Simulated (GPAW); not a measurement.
# Cr (Im-3m) in GPAW: a series of runs

One crystal, Cr, is run at these levels: BP86+D3, M06-L, LDA, PBEint, PBE; tasks: equation of state, band structure.

All numbers are computed with GPAW 26.7.0; they aren't measurements. Logs are shortened: lines on timing, memory, paths and dates and some standing lists are left out, and cuts for length are marked. The log counts tension as positive stress, the text compression.

### 1 The structure

It takes space group Im-3m (No. 229, cubic). Conventional cell: a = 2.969 Å, b = 2.969 Å, c = 2.969 Å, α = 90.00°, β = 90.00°, γ = 90.00°. Around Cr (site symmetry m-3m) lie 8 Cr at 2.57 Å.

### 2 Equation of state, BP86+D3, collinear spin, ferromagnetic start

run.py reads:

```python
from ase import Atoms
from ase.calculators.mixing import SumCalculator
from ase.eos import EquationOfState
from ase.io import Trajectory
from ase.units import GPa
from dftd3.ase import DFTD3
from gpaw import GPAW, PW, setup_paths

setup_paths.insert(0, '.')

atoms = Atoms(['Cr'],
              cell=[[-1.4844496776, 1.4844496776, 1.4844496776],
                    [1.4844496776, -1.4844496776, 1.4844496776],
                    [1.4844496776, 1.4844496776, -1.4844496776]],
              scaled_positions=[[0.0, 0.0, 0.0]],
              pbc=True)
atoms.set_initial_magnetic_moments([3.0])

traj = Trajectory('eos.traj', 'w')
volumes, energies = [], []
for x in [0.94, 0.96, 0.98, 1.0, 1.02, 1.04, 1.06]:
    a = atoms.copy()
    a.set_cell(atoms.cell * x**(1 / 3), scale_atoms=True)
    calc = GPAW(mode=PW(600),
                xc='GGA_X_B88+GGA_C_P86',
                kpts={'size': (10, 10, 10), 'gamma': True},
                occupations={'name': 'fermi-dirac', 'width': 0.05},
                nbands=11,
                convergence={'density': 1e-05, 'energy': 1e-05},
                maxiter=150,
                txt=f'eos-{x:.2f}.txt')
    a.calc = SumCalculator([calc, DFTD3(method='bp', damping='d3zero')])
    energies.append(a.get_potential_energy())
    volumes.append(a.get_volume())
    p = -a.get_stress()[:3].mean() / GPa
    calc.write(f'eos-{x:.2f}.gpw')
    traj.write(a)
    print(f'{x:.2f} {volumes[-1]:10.4f} A^3 {energies[-1]:14.6f} eV {p:9.3f} GPa', flush=True)

v0, e0, B = EquationOfState(volumes, energies, eos='birchmurnaghan').fit()
print(f'V0 = {v0:.4f} A^3, E0 = {e0:.6f} eV, B0 = {B / GPa:.2f} GPa')
```

Potentials or basis: PAW data sets generated in the run's folder for this functional, pw.

Started as:

```sh
gpaw-setup -f GGA_X_B88+GGA_C_P86 Cr
OMP_NUM_THREADS=1 python run.py
```

Output:

```text
__  _  _
 | _ |_)|_||  |
 |__||  | ||/\| - 26.7.0

Input parameters:
  mode=PW(ecut=600.0),
  convergence={'density': 1e-05, 'energy': 1e-05},
  kpts=MonkhorstPack(size=(10, 10, 10), gamma=True),
  maxiter=150,
  nbands=11,
  occupations=Occupations(name='fermi-dirac', width=0.05),
  xc=XC(name='GGA_X_B88+GGA_C_P86')

Diagonalizing LCAO Hamiltonian
Converting LCAO to pw mode

       Cr

Atoms  # Å, Bohr magnetons
|   | symbol |        x |        y |        z |    initial magnetic moments |
|---|--------|----------|----------|----------|-----------------------------|
| 0 |     Cr | 0.000000 | 0.000000 | 0.000000 | ( 0.0000,  0.0000,  3.0000) |

Unit cell  # Å
| periodic |         x |         y |         z |  lengths |     angles |
|----------|-----------|-----------|-----------|----------|------------|
|      yes | -1.454146 |  1.454146 |  1.454146 | 2.518655 | 109.471221 |
|      yes |  1.454146 | -1.454146 |  1.454146 | 2.518655 | 109.471221 |
|      yes |  1.454146 |  1.454146 | -1.454146 | 2.518655 | 109.471221 |

Number of symmetries: 48
Symmetry operations  # r_c * U_cc + t_c -> r_c
|    | kind |            matrix            |
|----|------|------------------------------|
|  0 |  σ   |  1, 1, 1,  0, 0,-1,  0,-1, 0 |
|  1 |  C4  |  1, 1, 1,  0, 0,-1, -1, 0, 0 |
|  2 |  C2  |  1, 1, 1,  0,-1, 0,  0, 0,-1 |
|  3 |  S6  |  1, 1, 1,  0,-1, 0, -1, 0, 0 |
|  4 |  S6  |  1, 1, 1, -1, 0, 0,  0, 0,-1 |
|  5 |  C4  |  1, 1, 1, -1, 0, 0,  0,-1, 0 |
|  6 |  E   |  1, 0, 0,  0, 1, 0,  0, 0, 1 |
|  7 |  σ   |  1, 0, 0,  0, 1, 0, -1,-1,-1 |
|  8 |  σ   |  1, 0, 0,  0, 0, 1,  0, 1, 0 |
|  9 |  C3  |  1, 0, 0,  0, 0, 1, -1,-1,-1 |
| 10 |  C3  |  1, 0, 0, -1,-1,-1,  0, 1, 0 |
| 11 |  σ   |  1, 0, 0, -1,-1,-1,  0, 0, 1 |
| 12 |  σ   |  0, 1, 0,  1, 0, 0,  0, 0, 1 |
| 13 |  C2  |  0, 1, 0,  1, 0, 0, -1,-1,-1 |
| 14 |  C3  |  0, 1, 0,  0, 0, 1,  1, 0, 0 |
| 15 |  S4  |  0, 1, 0,  0, 0, 1, -1,-1,-1 |
| 16 |  S4  |  0, 1, 0, -1,-1,-1,  1, 0, 0 |
| 17 |  C3  |  0, 1, 0, -1,-1,-1,  0, 0, 1 |
| 18 |  C3  |  0, 0, 1,  1, 0, 0,  0, 1, 0 |
| 19 |  S4  |  0, 0, 1,  1, 0, 0, -1,-1,-1 |
| 20 |  σ   |  0, 0, 1,  0, 1, 0,  1, 0, 0 |
| 21 |  C3  |  0, 0, 1,  0, 1, 0, -1,-1,-1 |
| 22 |  C2  |  0, 0, 1, -1,-1,-1,  1, 0, 0 |
| 23 |  S4  |  0, 0, 1, -1,-1,-1,  0, 1, 0 |
| 24 |  C4  |  0, 0,-1,  1, 1, 1,  0,-1, 0 |
| 25 |  σ   |  0, 0,-1,  1, 1, 1, -1, 0, 0 |
| 26 |  S6  |  0, 0,-1,  0,-1, 0,  1, 1, 1 |
| 27 |  C2  |  0, 0,-1,  0,-1, 0, -1, 0, 0 |
| 28 |  C4  |  0, 0,-1, -1, 0, 0,  1, 1, 1 |
| 29 |  S6  |  0, 0,-1, -1, 0, 0,  0,-1, 0 |
| 30 |  S6  |  0,-1, 0,  1, 1, 1,  0, 0,-1 |
| 31 |  C4  |  0,-1, 0,  1, 1, 1, -1, 0, 0 |
| 32 |  C4  |  0,-1, 0,  0, 0,-1,  1, 1, 1 |
| 33 |  S6  |  0,-1, 0,  0, 0,-1, -1, 0, 0 |
| 34 |  σ   |  0,-1, 0, -1, 0, 0,  1, 1, 1 |
| 35 |  C2  |  0,-1, 0, -1, 0, 0,  0, 0,-1 |
| 36 |  C2  | -1, 0, 0,  1, 1, 1,  0, 0,-1 |
| 37 |  S6  | -1, 0, 0,  1, 1, 1,  0,-1, 0 |
| 38 |  S6  | -1, 0, 0,  0, 0,-1,  1, 1, 1 |
| 39 |  C2  | -1, 0, 0,  0, 0,-1,  0,-1, 0 |
| 40 |  C2  | -1, 0, 0,  0,-1, 0,  1, 1, 1 |
[... 61 lines left out ...]
    compensation charges:
      type: gauss
      rc: 0.35  # [Å]
      lmax: 2
    cutoffs:
      filter: 2.14  # [Å]
      core: 3.04  # [Å]
    projectors
    | kind |    occ | energy [eV] | rcut [Å] |
    |------|--------|-------------|----------|
    |   4s |  1.000 |      -4.186 |    1.164 |
    |   4p |  0.000 |      -1.086 |    1.217 |
    |   3d |  5.000 |      -3.068 |    1.111 |
    |    s |        |      23.026 |    1.164 |
    |    p |        |      26.125 |    1.217 |
    |    d |        |      24.143 |    1.111 |

    Using partial waves for Cr as LCAO basis

Reference energy: -28592.931268  # eV

eigensolver:
  PPCG
  Converge bands: occupied
  niter=2

density mixing:
  MSR1-Mixer
  Pratt-step length: 0.05
  Maximum mixing coefficient: 0.75
  Old densities: 10
  SVD Regularization: 0.005
  Good broyden scale: 1.0
  Trust region scale: 1.0
  Backstep threshold: 4.0
  History deletion threshold: 6.0
  Fourier metric: weight=20.0, sigma=0.015

occupation numbers:
  Fermi-Dirac:
    width: 0.0500  # eV

poisson solver:
  ecut: 4800.0  # eV

xc functional:
  name: GGA_X_B88+GGA_C_P86 with 2 nearest neighbor stencil

convergence criteria:
- Maximum integral of absolute [dens]ity change: 1e-05 electrons / valence electron
- Maximum [total energy] change in last 3 cyles: 1e-05 eV / valence electron
- Maximum integral of absolute [eigenst]ate change: 4e-08 eV^2 / valence electron
maximum number of iterations: 150

SCF iterations
|iter     | |      energy | eigst |  dens |  magmom |
|---------|-|-------------|-------|-------|---------|
|iter:   1| |   -8.151312 | -0.14 |       |  +2.9980|
|iter:   2| |   -8.200533 | -1.94 | -0.43 |  +2.9066|
|iter:   3| |   -8.981359 | -1.73 | -0.45 |  +1.1155|
|iter:   4| |   -9.098334 | -2.17 | -0.82 |  -0.3617|
|iter:   5| |   -9.126259 | -2.93 | -1.25 |  +0.0142|
|iter:   6| |   -9.126229 | -3.11 | -1.81 |  -0.0888|
|iter:   7| |   -9.127150 | -3.81 | -1.74 |  -0.0034|
|iter:   8| |   -9.127286 | -4.76 | -2.46 |  +0.0011|
|iter:   9| |   -9.127317 | -5.07 | -2.89 |  -0.0010|
|iter:  10| |   -9.127317c| -7.11 | -3.88 |  -0.0000|
|iter:  11| |   -9.127317c| -7.98c| -4.59 |  +0.0001|
|iter:  12| |   -9.127317c| -8.13c| -4.84 |  +0.0000|
|iter:  13| |   -9.127317c| -8.74c| -5.45c|  +0.0000|

Converged in 13 steps
Energy contributions relative to reference atoms: (reference = -28592.931268)

Energy contributions:
  Kinetic:         -18.767472
  Coulomb:          12.021662
  Zero:              0.179372
  External:          0.000000
  Xc:               -2.556418
  Entropy:          -0.008923
  Spinorbit:         0.000000
  ----------------------------
  Free energy:      -9.131779
  Extrapolated:     -9.127317

dipole moment: (-3.596529, -3.596529, -3.596529)  # |e|*Ang

Total magnetic moment: (0.000000, 0.000000, 0.000004)

Local magnetic moments
|        x |        y |        z |
|----------|----------|----------|
| 0.000000 | 0.000000 | 0.000001 |  # Cr   0

Fermi level: 10.328
Eigenvalues  # (at kpt = [0.000, 0.000, 0.000])
| band index |      eig [eV] | occ [0-1] |      eig [eV] | occ [0-1] |
|------------|---------------|-----------|---------------|-----------|
|          0 |         2.800 |     1.000 |         2.800 |     1.000 |
|          1 |         9.436 |     1.000 |         9.436 |     1.000 |
|          2 |         9.436 |     1.000 |         9.436 |     1.000 |
|          3 |         9.436 |     1.000 |         9.436 |     1.000 |
|          4 |        11.309 |     0.000 |        11.309 |     0.000 |
|          5 |        11.309 |     0.000 |        11.309 |     0.000 |
|          6 |        21.065 |     0.000 |        21.065 |     0.000 |
|          7 |        21.065 |     0.000 |        21.065 |     0.000 |
|          8 |        21.065 |     0.000 |        21.065 |     0.000 |
|          9 |        29.011 |     0.000 |        29.011 |     0.000 |
|         10 |        33.060 |     0.000 |        33.060 |     0.000 |

No gap
No difference between direct/indirect transitions

Stress tensor  # eV/Ang^3
|         x |         y |        z |
|-----------|-----------|----------|
|  0.095184 | -0.000000 | 0.000000 |
| -0.000000 |  0.095184 | 0.000000 |
|  0.000000 |  0.000000 | 0.095184 |

# Writing to eos-0.94.gpw (mode='')
```

eos-0.98.txt:

```text
SCF iterations
|iter     | |      energy | eigst |  dens |  magmom |
|---------|-|-------------|-------|-------|---------|
|iter:   1| |   -8.124796 | -0.18 |       |  +2.9980|
|iter:   2| |   -8.171129 | -1.89 | -0.46 |  +2.9116|
|iter:   3| |   -8.917769 | -1.76 | -0.47 |  +1.1382|
|iter:   4| |   -9.034999 | -2.00 | -0.82 |  -0.3458|
|iter:   5| |   -9.067306 | -2.20 | -1.20 |  +0.2691|
[... 47 lines left out ...]
|          9 |        28.390 |     0.000 |        28.390 |     0.000 |
|         10 |        32.101 |     0.000 |        32.101 |     0.000 |

No gap
No difference between direct/indirect transitions

Stress tensor  # eV/Ang^3
|        x |         y |         z |
|----------|-----------|-----------|
| 0.139683 |  0.000000 |  0.000000 |
| 0.000000 |  0.139683 | -0.000000 |
| 0.000000 | -0.000000 |  0.139683 |

# Writing to eos-0.98.gpw (mode='')
```

It took 1.7 min on 1 thread of Arm Neoverse V1, shared host; peak memory 0.18 GiB.

Results:

```
Equilibrium volume : outside the volumes run
```

Energy against volume, from the lowest point:
```csv
volume (Å³/atom),energy (meV/atom)
12.299,0.00
12.561,49.31
12.823,103.49
13.084,161.78
13.346,223.67
13.608,288.67
13.870,356.16
```

### 3 Band structure, M06-L, collinear spin, ferromagnetic start

run.py reads:

```python
from ase import Atoms
from ase.dft.bandgap import bandgap
from ase.io import write
from ase.units import GPa
from gpaw import GPAW, PW

atoms = Atoms(['Cr'],
              cell=[[-1.4844496776, 1.4844496776, 1.4844496776],
                    [1.4844496776, -1.4844496776, 1.4844496776],
                    [1.4844496776, 1.4844496776, -1.4844496776]],
              scaled_positions=[[0.0, 0.0, 0.0]],
              pbc=True)
atoms.set_initial_magnetic_moments([3.0])

calc = GPAW(mode=PW(600),
            xc='M06-L',
            kpts={'size': (10, 10, 10), 'gamma': True},
            occupations={'name': 'fermi-dirac', 'width': 0.05},
            nbands=11,
            convergence={'density': 1e-05, 'energy': 1e-05},
            maxiter=150,
            txt='gpaw.txt')
atoms.calc = calc
energy = atoms.get_potential_energy()
forces = atoms.get_forces()
stress = atoms.get_stress()
calc.write('gs.gpw')
write('result.traj', atoms)
print(f'Energy: {energy:.6f} eV')
print('Forces (eV/A):')
print(forces.round(4))
print('Stress (GPa):', (stress / GPa).round(3))
print('Moments:', calc.get_magnetic_moments().round(3))
print('Fermi level:', round(calc.get_fermi_level(), 4), 'eV')
print(f'Gap: {bandgap(calc)[0]:.4f} eV, direct: {bandgap(calc, direct=True)[0]:.4f} eV')

path = atoms.cell.bandpath('GHNGPH,PN', npoints=80, eps=1e-4)
bs_calc = calc.fixed_density(kpts=path, symmetry='off', nbands=18,
                             convergence={'bands': 'CBM+6.0', 'eigenstates': 1e-6}, txt='bands.txt')
bs = bs_calc.band_structure()
bs.write('bs.json')
print(f'Gap on the path: {bandgap(bs_calc)[0]:.4f} eV')
```

Potentials or basis: GPAW PAW data sets (gpaw-data 1.2.1), pw.

Started as:

```sh
OMP_NUM_THREADS=1 python run.py
```

Run time: 99 s. Hardware: 1 thread of Arm Neoverse V1, shared host; peak memory 0.24 GiB.

It converged, with:

```
Free energy             : -13.8706 eV
Pressure                : -39.4 GPa
Band gap along the path : none (metal or under the smearing width)
Net moment              : 0.00 μB per cell
```

Levels at the corners of the path, in eV from the Fermi level:
Spin up:
```csv
point,band 1,band 2,band 3,band 4,band 5,band 6
Γ,-7.45,-0.81,-0.81,-0.81,1.08,1.08
H,-3.53,-3.53,1.96,1.96,1.96,8.70
N,-3.84,-2.10,0.74,1.01,1.35,2.29
Γ,-7.45,-0.81,-0.81,-0.81,1.08,1.08
P,-2.10,-2.10,-2.10,1.40,1.40,8.65
H,-3.53,-3.53,1.96,1.96,1.96,8.70
P,-2.10,-2.10,-2.10,1.40,1.40,8.65
N,-3.84,-2.10,0.74,1.01,1.35,2.29
```
Spin down:
| point | band 1 | band 2 | band 3 | band 4 | band 5 | band 6 |
| --- | --- | --- | --- | --- | --- | --- |
| Γ | -7.45 | -0.81 | -0.81 | -0.81 | 1.08 | 1.08 |
| H | -3.53 | -3.53 | 1.96 | 1.96 | 1.96 | 8.70 |
| N | -3.84 | -2.10 | 0.74 | 1.01 | 1.35 | 2.29 |
| Γ | -7.45 | -0.81 | -0.81 | -0.81 | 1.08 | 1.08 |
| P | -2.10 | -2.10 | -2.10 | 1.40 | 1.40 | 8.65 |
| H | -3.53 | -3.53 | 1.96 | 1.96 | 1.96 | 8.70 |
| P | -2.10 | -2.10 | -2.10 | 1.40 | 1.40 | 8.65 |
| N | -3.84 | -2.10 | 0.74 | 1.01 | 1.35 | 2.29 |

Caveat: the starting moments collapsed, and a magnetic state may lie lower; the pressure on the cell as given is tens of GPa; the PAW data sets were made with another functional, which shifts forces and pressure a little.

### 4 Equation of state, LDA, collinear spin, ferromagnetic start

run.py reads:

```python
from ase import Atoms
from ase.eos import EquationOfState
from ase.io import Trajectory
from ase.units import GPa
from gpaw import GPAW, PW

atoms = Atoms(['Cr'],
              cell=[[-1.4844496776, 1.4844496776, 1.4844496776],
                    [1.4844496776, -1.4844496776, 1.4844496776],
                    [1.4844496776, 1.4844496776, -1.4844496776]],
              scaled_positions=[[0.0, 0.0, 0.0]],
              pbc=True)
atoms.set_initial_magnetic_moments([3.0])

traj = Trajectory('eos.traj', 'w')
volumes, energies = [], []
for x in [0.94, 0.96, 0.98, 1.0, 1.02, 1.04, 1.06]:
    a = atoms.copy()
    a.set_cell(atoms.cell * x**(1 / 3), scale_atoms=True)
    calc = GPAW(mode=PW(600),
                xc='LDA',
                kpts={'size': (10, 10, 10), 'gamma': True},
                occupations={'name': 'fermi-dirac', 'width': 0.05},
                nbands=11,
                convergence={'density': 1e-05, 'energy': 1e-05},
                maxiter=150,
                txt=f'eos-{x:.2f}.txt')
    a.calc = calc
    energies.append(a.get_potential_energy(force_consistent=True))
    volumes.append(a.get_volume())
    p = -a.get_stress()[:3].mean() / GPa
    calc.write(f'eos-{x:.2f}.gpw')
    traj.write(a)
    print(f'{x:.2f} {volumes[-1]:10.4f} A^3 {energies[-1]:14.6f} eV {p:9.3f} GPa', flush=True)

v0, e0, B = EquationOfState(volumes, energies, eos='birchmurnaghan').fit()
print(f'V0 = {v0:.4f} A^3, E0 = {e0:.6f} eV, B0 = {B / GPa:.2f} GPa')
```

Potentials or basis: the program's PAW data sets (release 1.2.1) made for this functional, pw.

Started as:

```sh
OMP_NUM_THREADS=1 python run.py
```

Run time: 85 s. Hardware: 1 thread of Arm Neoverse V1, shared host; peak memory 0.18 GiB.

It converged, with:

```
Equilibrium volume : outside the volumes run
```

Energy against volume, from the lowest point:
| volume (Å³/atom) | energy (meV/atom) |
| --- | --- |
| 12.299 | 0.00 |
| 12.561 | 51.33 |
| 12.823 | 107.64 |
| 13.084 | 168.22 |
| 13.346 | 232.60 |
| 13.608 | 300.28 |
| 13.870 | 370.68 |

### 5 Band structure, PBEint, collinear spin, ferromagnetic start

run.py reads:

```python
from ase import Atoms
from ase.dft.bandgap import bandgap
from ase.io import write
from ase.units import GPa
from gpaw import GPAW, PW, setup_paths

setup_paths.insert(0, '.')

atoms = Atoms(['Cr'],
              cell=[[-1.4844496776, 1.4844496776, 1.4844496776],
                    [1.4844496776, -1.4844496776, 1.4844496776],
                    [1.4844496776, 1.4844496776, -1.4844496776]],
              scaled_positions=[[0.0, 0.0, 0.0]],
              pbc=True)
atoms.set_initial_magnetic_moments([3.0])

calc = GPAW(mode=PW(600),
            xc='GGA_X_PBEINT+GGA_C_PBEINT',
            kpts={'size': (10, 10, 10), 'gamma': True},
            occupations={'name': 'fermi-dirac', 'width': 0.05},
            nbands=11,
            convergence={'density': 1e-05, 'energy': 1e-05},
            maxiter=150,
            txt='gpaw.txt')
atoms.calc = calc
energy = atoms.get_potential_energy()
forces = atoms.get_forces()
stress = atoms.get_stress()
calc.write('gs.gpw')
write('result.traj', atoms)
print(f'Energy: {energy:.6f} eV')
print('Forces (eV/A):')
print(forces.round(4))
print('Stress (GPa):', (stress / GPa).round(3))
print('Moments:', calc.get_magnetic_moments().round(3))
print('Fermi level:', round(calc.get_fermi_level(), 4), 'eV')
print(f'Gap: {bandgap(calc)[0]:.4f} eV, direct: {bandgap(calc, direct=True)[0]:.4f} eV')

path = atoms.cell.bandpath('GHNGPH,PN', npoints=60, eps=1e-4)
bs_calc = calc.fixed_density(kpts=path, symmetry='off', nbands=18,
                             convergence={'bands': 'CBM+6.0', 'eigenstates': 1e-6}, txt='bands.txt')
bs = bs_calc.band_structure()
bs.write('bs.json')
print(f'Gap on the path: {bandgap(bs_calc)[0]:.4f} eV')
```

Potentials or basis: PAW data sets generated in the run's folder for this functional, pw.

Started as:

```sh
gpaw-setup -f GGA_X_PBEINT+GGA_C_PBEINT Cr
OMP_NUM_THREADS=1 python run.py
```

Run time: 22 s. Hardware: 1 thread of Arm Neoverse V1, shared host; peak memory 0.16 GiB.

The run converged. Its results:

```yaml
Free_energy: -9.6395 eV
Pressure: -29.8 GPa
Band_gap_along_the_path: none (metal or under the smearing width)
Net_moment: 0.00 μB per cell
```

Levels at the corners of the path, in eV from the Fermi level:
Spin up:
```
point  band 1  band 2  band 3  band 4  band 5  band 6
    Γ   -7.35   -0.79   -0.79   -0.79    0.88    0.88
    H   -3.59   -3.59    1.99    1.99    1.99    9.24
    N   -3.80   -2.05    0.88    0.88    1.14    2.31
    Γ   -7.35   -0.79   -0.79   -0.79    0.88    0.88
    P   -2.02   -2.02   -2.02    1.19    1.19    8.97
    H   -3.59   -3.59    1.99    1.99    1.99    9.24
    P   -2.02   -2.02   -2.02    1.19    1.19    8.97
    N   -3.80   -2.05    0.88    0.88    1.14    2.31
```
Spin down:
```tsv
point	band 1	band 2	band 3	band 4	band 5	band 6
Γ	-7.35	-0.79	-0.79	-0.79	0.88	0.88
H	-3.59	-3.59	1.99	1.99	1.99	9.24
N	-3.80	-2.05	0.88	0.88	1.14	2.31
Γ	-7.35	-0.79	-0.79	-0.79	0.88	0.88
P	-2.02	-2.02	-2.02	1.19	1.19	8.97
H	-3.59	-3.59	1.99	1.99	1.99	9.24
P	-2.02	-2.02	-2.02	1.19	1.19	8.97
N	-3.80	-2.05	0.88	0.88	1.14	2.31
```

Caveat: the starting moments collapsed, and a magnetic state may lie lower; the pressure on the cell as given is tens of GPa.

(Part 1 of 2 ends here.)
